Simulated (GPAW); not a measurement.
# ZrO2 (Pca2_1) in GPAW: further runs

Runs on ZrO2. Level: PBE+U. Tasks: single point.

Program: GPAW 26.7.0. These are calculated values, not measurements. Logs are shortened: lines on timing, memory, paths and dates and some standing lists are left out, and cuts for length are marked. The log counts tension as positive stress, the text compression.

### Step 1. The structure

It takes space group Pca2_1 (No. 29, orthorhombic). The conventional cell has a = 5.260 Å, b = 5.068 Å, c = 5.077 Å, α = 90.00°, β = 90.00°, γ = 90.00°. Around Zr (site symmetry 1) lie 7 O at 2.05 to 2.26 Å. O (site symmetry 1) has 4 Zr at 2.11 to 2.26 Å as nearest neighbours. O (site symmetry 1) is surrounded by 3 Zr at 2.05 to 2.15 Å.

Measurements of this composition are mostly on another form, of space group No. 14.

### Step 2. Single point, PBE+U

run.py reads:

```python
from ase.dft.bandgap import bandgap
from ase.io import read, write
from ase.units import GPa
from gpaw import GPAW, PW

atoms = read('POSCAR')

calc = GPAW(mode=PW(800),
            xc='PBE',
            kpts={'size': (4, 4, 4), 'gamma': True},
            occupations={'name': 'fermi-dirac', 'width': 0.05},
            setups={'Zr': ':d,3.0'},
            nbands=82,
            convergence={'density': 1e-05, 'energy': 1e-05},
            maxiter=150,
            txt='gpaw.txt')
atoms.calc = calc
energy = atoms.get_potential_energy()
forces = atoms.get_forces()
stress = atoms.get_stress()
calc.write('gs.gpw')
write('result.traj', atoms)
print(f'Energy: {energy:.6f} eV')
print('Forces (eV/A):')
print(forces.round(4))
print('Stress (GPa):', (stress / GPa).round(3))
print('Fermi level:', round(calc.get_fermi_level(), 4), 'eV')
print(f'Gap: {bandgap(calc)[0]:.4f} eV, direct: {bandgap(calc, direct=True)[0]:.4f} eV')
```

POSCAR reads:

```
ZrO2
1.0
    5.2600000000      0.0000000000      0.0000000000
    0.0000000000      5.0680000000      0.0000000000
    0.0000000000      0.0000000000      5.0770000000
Zr O
4 8
Direct
    0.5300000000      0.7330000000      0.2500000000
    0.4700000000      0.2670000000      0.7500000000
    0.0300000000      0.2670000000      0.2500000000
    0.9700000000      0.7330000000      0.7500000000
    0.7290000000      0.4630000000      0.5000000000
    0.2710000000      0.5370000000      0.0000000000
    0.2290000000      0.5370000000      0.5000000000
    0.7710000000      0.4630000000      0.0000000000
    0.8610000000      0.9320000000      0.3940000000
    0.1390000000      0.0680000000      0.8940000000
    0.3610000000      0.0680000000      0.3940000000
    0.6390000000      0.9320000000      0.8940000000
```

Potentials or basis: GPAW PAW data sets (gpaw-data 1.2.1), pw.

The run is started by

```bash
OMP_NUM_THREADS=1 python run.py
```

gpaw.txt:

```text
__  _  _
 | _ |_)|_||  |
 |__||  | ||/\| - 26.7.0

Input parameters:
  mode=PW(ecut=800.0),
  convergence={'density': 1e-05, 'energy': 1e-05},
  kpts=MonkhorstPack(size=(4, 4, 4), gamma=True),
  maxiter=150,
  nbands=82,
  occupations=Occupations(name='fermi-dirac', width=0.05),
  setups={'Zr': ':d,3.0'},
  xc=XC(name='PBE')

Diagonalizing LCAO Hamiltonian
Converting LCAO to pw mode
    .------------.
   /|       O    |
  / |           Zr
 * O|            |
 |  | O Zr     O |
 |  |     ZrO    |
 |  .-O----------.
 |Zr  O         /
 |/         O  /
 *------------*

Atoms  # Å, Bohr magnetons
|    | symbol |        x |        y |        z |    initial magnetic moments |
|----|--------|----------|----------|----------|-----------------------------|
|  0 |     Zr | 2.787800 | 3.714844 | 1.269250 | ( 0.0000,  0.0000,  0.0000) |
|  1 |     Zr | 2.472200 | 1.353156 | 3.807750 | ( 0.0000,  0.0000,  0.0000) |
|  2 |     Zr | 0.157800 | 1.353156 | 1.269250 | ( 0.0000,  0.0000,  0.0000) |
|  3 |     Zr | 5.102200 | 3.714844 | 3.807750 | ( 0.0000,  0.0000,  0.0000) |
|  4 |      O | 3.834540 | 2.346484 | 2.538500 | ( 0.0000,  0.0000,  0.0000) |
|  5 |      O | 1.425460 | 2.721516 | 0.000000 | ( 0.0000,  0.0000,  0.0000) |
|  6 |      O | 1.204540 | 2.721516 | 2.538500 | ( 0.0000,  0.0000,  0.0000) |
|  7 |      O | 4.055460 | 2.346484 | 0.000000 | ( 0.0000,  0.0000,  0.0000) |
|  8 |      O | 4.528860 | 4.723376 | 2.000338 | ( 0.0000,  0.0000,  0.0000) |
|  9 |      O | 0.731140 | 0.344624 | 4.538838 | ( 0.0000,  0.0000,  0.0000) |
| 10 |      O | 1.898860 | 0.344624 | 2.000338 | ( 0.0000,  0.0000,  0.0000) |
| 11 |      O | 3.361140 | 4.723376 | 4.538838 | ( 0.0000,  0.0000,  0.0000) |

Unit cell  # Å
| periodic |        x |        y |        z |  lengths |    angles |
|----------|----------|----------|----------|----------|-----------|
|      yes | 5.260000 | 0.000000 | 0.000000 | 5.260000 | 90.000000 |
|      yes | 0.000000 | 5.068000 | 0.000000 | 5.068000 | 90.000000 |
|      yes | 0.000000 | 0.000000 | 5.077000 | 5.077000 | 90.000000 |

Number of symmetries: 1
Symmetry operations  # r_c * U_cc + t_c -> r_c
|   | kind |            matrix            |
|---|------|------------------------------|
| 0 |  E   |  1, 0, 0,  0, 1, 0,  0, 0, 1 |

BZ-sampling:
  Number of BZ points: 64
  Number of IBZ points: 36

  Monkhorst-Pack size: [4, 4, 4]
  Monkhorst-Pack shift: [0.125, 0.125, 0.125]

K-points  # in reciprocal-cell coordinates
|     |                                coordinates |     weight |
|-----|--------------------------------------------|------------|
|   0 | (  0.00000000,   0.00000000,   0.00000000) | 0.01562500 |
|   1 | (  0.00000000,   0.00000000,   0.25000000) | 0.03125000 |
|   2 | (  0.00000000,   0.00000000,   0.50000000) | 0.01562500 |
|   3 | (  0.00000000,   0.25000000,  -0.25000000) | 0.03125000 |
|   4 | (  0.00000000,   0.25000000,   0.00000000) | 0.03125000 |
|   5 | (  0.00000000,   0.25000000,   0.25000000) | 0.03125000 |
|   6 | (  0.00000000,   0.25000000,   0.50000000) | 0.03125000 |
|   7 | (  0.00000000,   0.50000000,   0.00000000) | 0.01562500 |
|   8 | (  0.00000000,   0.50000000,   0.25000000) | 0.03125000 |
|   9 | (  0.00000000,   0.50000000,   0.50000000) | 0.01562500 |
| ... |                                            |            |
|  35 | (  0.50000000,   0.50000000,   0.50000000) | 0.01562500 |

Plane wave coefficients: 6992
Cutoff: 800.0 eV

Spin-components: 1 (collinear spins)
Bands:           82
Projectors:      64
Spin-degeneracy: 2
Datatype:        complex128

Parallelization:
  kpt:    1
  domain: 1
  band:   1

Density:
  Valence electrons: 96.0
  Components: 1
  Grid points: [35 35 35]
  Charge: 0.0  # |e|

Potential:
  Grid points: [35 35 35]

species:
  Zr:
    name:    Zirconium
    Z:       40.0
    valence: 12
    core:    28
    charge:  0.0  # [|e|]
    Hubbard: {U: 3.0,  # eV
              l: 2,
              scale: True}
    compensation charges:
      type: gauss
      rc: 0.40  # [Å]
      lmax: 2
    cutoffs:
      filter: 2.39  # [Å]
      core: 1.59  # [Å]
    projectors
    | kind |    occ | energy [eV] | rcut [Å] |
    |------|--------|-------------|----------|
    |   4s |  2.000 |     -54.478 |    1.323 |
    |   5s |  2.000 |      -4.438 |    1.323 |
    |   4p |  6.000 |     -32.467 |    1.334 |
    |   5p |  0.000 |      -1.470 |    1.334 |
    |   4d |  2.000 |      -3.600 |    1.244 |
    |    d |        |      23.611 |    1.244 |

    Using partial waves for Zr as LCAO basis

  O:
    name:    Oxygen
    Z:       8.0
    valence: 6
    core:    2
    charge:  0.0  # [|e|]
    compensation charges:
      type: gauss
      rc: 0.21  # [Å]
      lmax: 2
    cutoffs:
      filter: 1.17  # [Å]
      core: 0.83  # [Å]
    projectors
    | kind |    occ | energy [eV] | rcut [Å] |
    |------|--------|-------------|----------|
    |   2s |  2.000 |     -23.961 |    0.688 |
    |   2p |  4.000 |      -9.029 |    0.598 |
    |    s |        |       3.251 |    0.688 |
    |    p |        |      18.182 |    0.598 |
    |    d |        |       0.000 |    0.619 |

    Using partial waves for O as LCAO basis

Reference energy: -407901.103350  # eV

eigensolver:
  PPCG
  Converge bands: occupied
  niter=2

density mixing:
  MSR1-Mixer
  Pratt-step length: 0.05
  Maximum mixing coefficient: 0.75
  Old densities: 10
  SVD Regularization: 0.005
  Good broyden scale: 1.0
  Trust region scale: 1.0
  Backstep threshold: 4.0
  History deletion threshold: 6.0
  Fourier metric: weight=20.0, sigma=0.015

occupation numbers:
  Fermi-Dirac:
    width: 0.0500  # eV

poisson solver:
  ecut: 6400.0  # eV

xc functional:
  name: PBE with 2 nearest neighbor stencil

convergence criteria:
- Maximum integral of absolute [dens]ity change: 1e-05 electrons / valence electron
- Maximum [total energy] change in last 3 cyles: 1e-05 eV / valence electron
- Maximum integral of absolute [eigenst]ate change: 4e-08 eV^2 / valence electron
maximum number of iterations: 150

SCF iterations
|iter     | |      energy | eigst |  dens |
|---------|-|-------------|-------|-------|
|iter:   1| | -122.219567 | +0.50 |       |
|iter:   2| | -117.302294 | -0.66 | -0.78 |
|iter:   3| | -104.190513 | +0.11 | -0.84 |
|iter:   4| | -104.291934 | -1.95 | -1.44 |
|iter:   5| | -104.372877 | -2.27 | -1.68 |
|iter:   6| | -104.368410 | -3.19 | -2.48 |
|iter:   7| | -104.368820 | -4.18 | -2.82 |
|iter:   8| | -104.368912c| -5.06 | -3.29 |
|iter:   9| | -104.368931c| -6.23 | -3.76 |
|iter:  10| | -104.368931c| -7.41c| -4.59 |
|iter:  11| | -104.368931c| -8.11c| -5.17c|

Converged in 11 steps
Energy contributions relative to reference atoms: (reference = -407901.103350)

Energy contributions:
  Kinetic:         107.327786
  Coulomb:        -123.285790
  Zero:              2.577341
  External:          0.000000
  Xc:              -90.988268
  Entropy:          -0.000000
  Spinorbit:         0.000000
  ----------------------------
  Free energy:    -104.368931
  Extrapolated:   -104.368931

dipole moment: (0.000002, 0.000005, -24.144330)  # |e|*Ang

Fermi level: 8.758
Eigenvalues  # (at kpt = [0.000, 0.000, 0.000])
| band index |      eig [eV] | occ [0-2] |
|------------|---------------|-----------|
|          0 |       -40.744 |     2.000 |
|        ... |               |           |
|         40 |         6.294 |     2.000 |
|         41 |         6.490 |     2.000 |
|         42 |         6.646 |     2.000 |
|         43 |         6.717 |     2.000 |
|         44 |         6.939 |     2.000 |
|         45 |         7.355 |     2.000 |
[... 8 lines left out ...]
|         54 |        13.695 |     0.000 |
|         55 |        13.930 |     0.000 |
|        ... |               |           |
|         81 |        24.698 |     0.000 |

Gap: 4.599 eV
Transition (v -> c):
  (s=0, k=0, n=47, [0.00, 0.00, 0.00]) -> (s=0, k=24, n=48, [0.25, 0.50, 0.25])
Direct/indirect transitions are different
Direct gap: 4.761 eV
Transition at: (s=0, k=7, n=47, [0.00, 0.50, 0.00])

Forces  # eV/Ang
|        x |        y |        z |
|----------|----------|----------|
|  0.05490 |  0.16375 | -0.07581 |  # Zr   0
| -0.05491 | -0.16372 | -0.07579 |  # Zr   1
|  0.05490 | -0.16373 | -0.07580 |  # Zr   2
| -0.05490 |  0.16371 | -0.07578 |  # Zr   3
|  0.28357 | -0.06271 |  0.03659 |  # O    4
| -0.28357 |  0.06273 |  0.03658 |  # O    5
|  0.28358 |  0.06272 |  0.03659 |  # O    6
| -0.28359 | -0.06273 |  0.03659 |  # O    7
|  0.06723 |  0.00911 |  0.03953 |  # O    8
| -0.06724 | -0.00909 |  0.03937 |  # O    9
|  0.06771 | -0.00913 |  0.03953 |  # O   10
| -0.06772 |  0.00909 |  0.03937 |  # O   11

Stress tensor  # eV/Ang^3
|         x |         y |         z |
|-----------|-----------|-----------|
| -0.067315 |  0.000002 | -0.000001 |
|  0.000002 | -0.067168 |  0.000000 |
| -0.000001 |  0.000000 | -0.067731 |

# Writing to gs.gpw (mode='')
```

It took 8.8 min on 1 thread of Arm Neoverse V1, shared host; peak memory 0.65 GiB.

What came out:

```
Free energy            : -104.3689 eV
Pressure               : 10.8 GPa
Largest force          : 0.293 eV/Å
Band gap on the k mesh : 4.60 eV, indirect (least direct gap 4.76 eV)
```

Forces in eV/Å, atoms in the order of the input:
```
Zr   0.055  0.164 -0.076
Zr  -0.055 -0.164 -0.076
Zr   0.055 -0.164 -0.076
Zr  -0.055  0.164 -0.076
O    0.284 -0.063  0.037
O   -0.284  0.063  0.037
O    0.284  0.063  0.037
O   -0.284 -0.063  0.037
O    0.067  0.009  0.040
O   -0.067 -0.009  0.039
O    0.068 -0.009  0.040
O   -0.068  0.009  0.039
```

(Part 1 of 2 ends here.)
